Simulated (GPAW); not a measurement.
## ScGa3 in GPAW: convergence with smearing width (eV)

ScGa3:

```
Ga Sc
1.0
     4.09500    0.00000    0.00000
     0.00000    4.09500    0.00000
     0.00000    0.00000    4.09500
Ga Sc
3 1
Direct
  0.50000 0.50000 0.00000
  0.50000 0.00000 0.50000
  0.00000 0.50000 0.50000
  0.00000 0.00000 0.00000
```

- Program: GPAW 26.7.0
- Task: convergence study
- Functional: PBE
- Potentials or basis: GPAW PAW data sets (gpaw-data 1.2.1)
- Cutoff: 600 eV
- Basis: pw
- k mesh: 7 × 7 × 7
- Occupations: marzari-vanderbilt, width 0.5 eV
- Spin: no spin polarisation

These are the settings of the first run; the series varies smearing width (eV), with any setting tied to it.

Hardware: 1 thread of Arm Neoverse V1, on a shared host.

**Question.** The values tried are 0.5, 0.3, 0.2, 0.15, 0.1, 0.05, 0.025, 0.01, loosest first. From which on does the energy stay within 1 meV/atom of the tightest run that finished?

**Answer.** From 0.05 on.

| smearing width (eV) | energy less the tightest run, at zero smearing (meV/atom) | pressure (GPa) | SCF cycles | CPU time (s) | peak memory (GiB) |
| --- | --- | --- | --- | --- | --- |
| 0.5 | -7.00 | 1.46 | 10 | 20 | 0.17 |
| 0.3 | -5.20 | 1.45 | 10 | 20 | 0.17 |
| 0.2 | -3.84 | 1.46 | 10 | 20 | 0.17 |
| 0.15 | -2.82 | 1.46 | 10 | 20 | 0.17 |
| 0.1 | -1.72 | 1.39 | 10 | 20 | 0.17 |
| 0.05 | -0.62 | 1.24 | 10 | 20 | 0.17 |
| 0.025 | -0.14 | 1.13 | 11 | 21 | 0.17 |
| 0.01 | 0.00 | 0.98 | 12 | 23 | 0.17 |

Not settled before the last step: the pressure (to 0.1 GPa). Narrower smearing needs a denser k mesh, so at a fixed mesh the narrowest width isn't the most accurate. The tightest run that finished is the yardstick and may itself not be fully converged.

Caveat, for the tightest run too: this smearing can pin the Fermi level at a band edge.
